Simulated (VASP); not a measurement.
# TaS2 (R3m) in VASP: further runs, part 3 of 3

VASP 6.6.1. The steps go on from the part before.

## 7. Core levels, PBE

Contents of INCAR:

```
SYSTEM = TaS2
ALGO     = Normal         ! electronic algorithm
EDIFF    = 1E-6           ! SCF threshold, eV
ENCUT    = 520            ! plane-wave cutoff, eV
GGA      = PE             ! functional
ICORELEVEL= 1            
ISIF     = 2              ! what is computed and relaxed
ISMEAR   = 0              ! smearing method
LASPH    = .TRUE.         ! aspherical terms in the spheres
LCHARG   = .FALSE.        ! write CHGCAR
LREAL    = .FALSE.        ! projectors in reciprocal space
LWAVE    = .FALSE.        ! write WAVECAR
NELM     = 80             ! most SCF steps
PREC     = Accurate       ! precision mode
SIGMA    = 0.02           ! smearing width, eV
```

Contents of KPOINTS:

```
k-points
0
G
  9 9 9
  0 0 0
```

Contents of POSCAR:

```
TaS2
1.0
    1.6688130158      0.9634896439      6.3284135830
   -1.6688130158      0.9634896439      6.3284135830
    0.0000000000     -1.9269792878      6.3284135830
Ta S
1 2
Direct
    0.1667489900      0.1667489900      0.1667489900
    0.4184459300      0.4184459300      0.4184459300
    0.5818050800      0.5818050800      0.5818050800
```

Potentials or basis: VASP PAW PBE potentials, release 64 (Ta_pv, S).

Started as:

```console
$ cat potpaw_PBE.64/Ta_pv/POTCAR potpaw_PBE.64/S/POTCAR > POTCAR
$ mpirun -np 1 vasp_std > vasp.out
```

OUTCAR:

```text
SYSTEM = TaS2
   EDIFF = 1E-6
   ENCUT = 520
   GGA = PE
   ISIF = 2
   ISMEAR = 0
   LASPH = .TRUE.
   LREAL = .FALSE.
   NELM = 80
   PREC = Accurate

 ion  position               nearest neighbor table
   1  0.167  0.167  0.167-   2 2.47   2 2.47   2 2.47   3 2.47   3 2.47   3 2.47
   2  0.418  0.418  0.418-   1 2.47   1 2.47   1 2.47
   3  0.582  0.582  0.582-   1 2.47   1 2.47   1 2.47

  LATTYP: Found a trigonal (rhomboedric) cell.
 ALAT       =     6.6152904436
 COS(alpha) =     0.8727237066

  Lattice vectors:

 A1 = (   1.6688130158,   0.9634896439,   6.3284135830)
 A2 = (  -1.6688130158,   0.9634896439,   6.3284135830)
 A3 = (   0.0000000000,  -1.9269792878,   6.3284135830)

Analysis of symmetry for initial positions (statically):
=====================================================================
 Subroutine PRICEL returns:
 Original cell was already a primitive cell.

 Routine SETGRP: Setting up the symmetry group for a
 trigonal (rhombohedral) supercell.

 Subroutine GETGRP returns: Found  6 space group operations
 (whereof  6 operations were pure point group operations)
 out of a pool of 12 trial point group operations.

[... 188 lines left out ...]
      7       1.6855      2.00000
      8       1.6855      2.00000
      9       2.8013      2.00000
     10       2.8013      2.00000
     11       3.6602      2.00000
     12       4.9269      0.00000
     13       7.3872      0.00000
     14       7.3873      0.00000
[... 256 lines left out ...]
      1     -30.4716      2.00000
      2     -30.3435      2.00000
      3     -30.2961      2.00000
      4      -8.4083      2.00000
      5      -7.8396      2.00000
      6      -0.8432      2.00000
      7      -0.0933      2.00000
      8       0.2316      2.00000
      9       1.2885      2.00000
     10       1.6690      2.00000
     11       2.8921      2.00000
     12       4.1184      1.60030
     13       7.2110      0.00000
     14       7.9147      0.00000

------------------------ aborting loop because EDIFF is reached ----------------------------------------

  FORCE on cell =-STRESS in cart. coord.  units (eV):
  Direction    XX          YY          ZZ          XY          YZ          ZX
  --------------------------------------------------------------------------------------
  -------------------------------------------------------------------------------------
  Total        0.2648782      0.2648782      0.9912231      0.0000000      0.0000000     -0.0000000
  in kB        6.9511376      6.9511376     26.0124434      0.0000000      0.0000000     -0.0000000
  external PRESSURE =      13.3049062 kB  Pullay stress =       0.0000000 kB

 VOLUME and BASIS-vectors are now :
 -----------------------------------------------------------------------------
  energy-cutoff  :      520.00
  volume of cell :       61.05
      direct lattice vectors                 reciprocal lattice vectors
     1.668813016  0.963489644  6.328413583     0.299614154  0.172982312  0.052672495
    -1.668813016  0.963489644  6.328413583    -0.299614154  0.172982312  0.052672495
     0.000000000 -1.926979288  6.328413583     0.000000000 -0.345964625  0.052672495

 POSITION                                       TOTAL-FORCE (eV/Angst)
 -----------------------------------------------------------------------------------
      0.00000      0.00000      3.16577         0.000000      0.000000      0.001547
      0.00000      0.00000      7.94430         0.000000      0.000000     -0.199479
      0.00000      0.00000     11.04571         0.000000     -0.000000      0.197932
 -----------------------------------------------------------------------------------
    total drift:                                0.000000      0.000000     -0.000078

  FREE ENERGIE OF THE ION-ELECTRON SYSTEM (eV)
  ---------------------------------------------------
  free  energy   TOTEN  =       -23.2111868703 eV

  energy  without entropy=      -23.2104025391  energy(sigma->0) =      -23.21079470
```

OSZICAR:

```text
N       E                     dE             d eps       ncg     rms          rms(c)
DAV:   1     0.156224568263E+03    0.15622E+03   -0.12036E+04  2550   0.139E+03
DAV:   2    -0.174400091453E+02   -0.17366E+03   -0.17201E+03  3229   0.324E+02
DAV:   3    -0.246965603388E+02   -0.72566E+01   -0.71924E+01  3404   0.640E+01
DAV:   4    -0.247896383014E+02   -0.93078E-01   -0.92976E-01  3420   0.790E+00
DAV:   5    -0.247916421559E+02   -0.20039E-02   -0.20032E-02  3500   0.108E+00    0.191E+01
DAV:   6    -0.233342212551E+02    0.14574E+01   -0.74438E+00  3163   0.178E+01    0.103E+01
DAV:   7    -0.232237591316E+02    0.11046E+00   -0.77062E-01  3133   0.553E+00    0.439E+00
DAV:   8    -0.232129694407E+02    0.10790E-01   -0.13545E-01  3346   0.268E+00    0.832E-01
DAV:   9    -0.232111864056E+02    0.17830E-02   -0.90089E-03  3223   0.725E-01    0.408E-01
DAV:  10    -0.232111156625E+02    0.70743E-04   -0.28345E-03  3439   0.362E-01    0.996E-02
DAV:  11    -0.232111482285E+02   -0.32566E-04   -0.13853E-04  3145   0.872E-02    0.330E-02
DAV:  12    -0.232111844802E+02   -0.36252E-04   -0.43307E-05  3187   0.526E-02    0.200E-02
DAV:  13    -0.232111863423E+02   -0.18622E-05   -0.72073E-06  3467   0.203E-02    0.288E-03
DAV:  14    -0.232111868703E+02   -0.52795E-06   -0.75870E-07  2490   0.672E-03
   1 F= -.23211187E+02 E0= -.23210795E+02  d E =-.784331E-03
```

stdout:

```text
POSCAR found type information on POSCAR TaS
 POSCAR found :  2 types and       3 ions
 scaLAPACK will be used
 LDA part: xc-table for (Slater+PW92), standard interpolation
 POSCAR, INCAR and KPOINTS ok, starting setup
 FFT: planning ... GRIDC
 FFT: planning ... GRID_SOFT
 FFT: planning ... GRID
 WAVECAR not read
 entering main loop
```

It took 2.4 min on 1 thread of Intel Xeon Platinum 8488C (Sapphire Rapids), shared host; peak memory 0.37 GiB.

Results:

* Free energy: -23.2112 eV
* Pressure: 1.3 GPa
* Largest force: 0.199 eV/Å
* Band gap on the k mesh: none (metal or under the smearing width)

Forces on the atoms (eV/Å):
```
Ta   0.000  0.000  0.002
S    0.000  0.000 -0.199
S    0.000  0.000  0.198
```

Levels at points of the mesh, in eV from the Fermi level:
| k point | band 8 | band 9 | band 10 | band 11 | band 12 | band 13 | band 14 | band 15 |
| --- | --- | --- | --- | --- | --- | --- | --- | --- |
| (0.00, 0.00, 0.00) | -2.44 | -1.33 | -1.33 | -0.47 | 0.80 | 3.26 | 3.26 | 3.47 |

Core levels (eV, on the scale of the bands):
```
atom                                                                                                                          levels
1 Ta  1s -67334.1, 2s -11559.8, 2p -10127.0, 3s -2641.4, 3p -2215.4, 3d -1719.1, 4s -531.4, 4p -391.7, 4d -213.1, 4f -15.7, 5s -63.9
 2 S                                                                                                1s -2394.8, 2s -200.9, 2p -145.7
 3 S                                                                                                1s -2394.8, 2s -200.9, 2p -145.7
```

Spin-orbit coupling is left out, which matters for the levels of Ta.

## 8. Summary

```csv
task,level,cell,k mesh,cutoff (eV),k mesh for the DOS,occupations for the DOS,gap on the mesh (eV),pressure (GPa),largest force (eV/Å)
core levels,PBEsol,as given,9 × 9 × 9,520,-,-,none,-2.7,0.06
phonons,PBEsol,relaxed,7 × 7 × 7,600,-,-,-,-,-
optical spectrum,PBE,as given,9 × 9 × 9,520,-,-,none,1.3,0.20
density of states,PBE,as given,9 × 9 × 9,520,14 × 14 × 14,tetrahedron,-,-,-
electric field gradients,PBE,as given,9 × 9 × 9,520,-,-,none,1.3,0.20
core levels,PBE,as given,9 × 9 × 9,520,-,-,none,1.3,0.20
```

Alike in all rows: potentials or basis VASP PAW PBE potentials, release 64 (Ta_pv, S); no spin polarisation; smearing gaussian 0.02 eV.

Every run on the cell as given and a fine mesh finds a metal. The pressure there spans -2.7 GPa (PBEsol) to 1.3 GPa (PBE); a positive pressure means that this level wants a larger cell, a negative one a smaller.

Caveats: the PAW data sets were made with another functional, which shifts forces and pressure a little (some runs); spectra need much finer meshes, so this one isn't converged (some runs); independent-particle spectra lack excitons (some runs); the intraband (Drude) part of a metal's response may be missing (some runs); tetrahedron occupations give inexact forces and stress in metals (some runs).

Absolute energies hang on the potentials; compare differences alone.
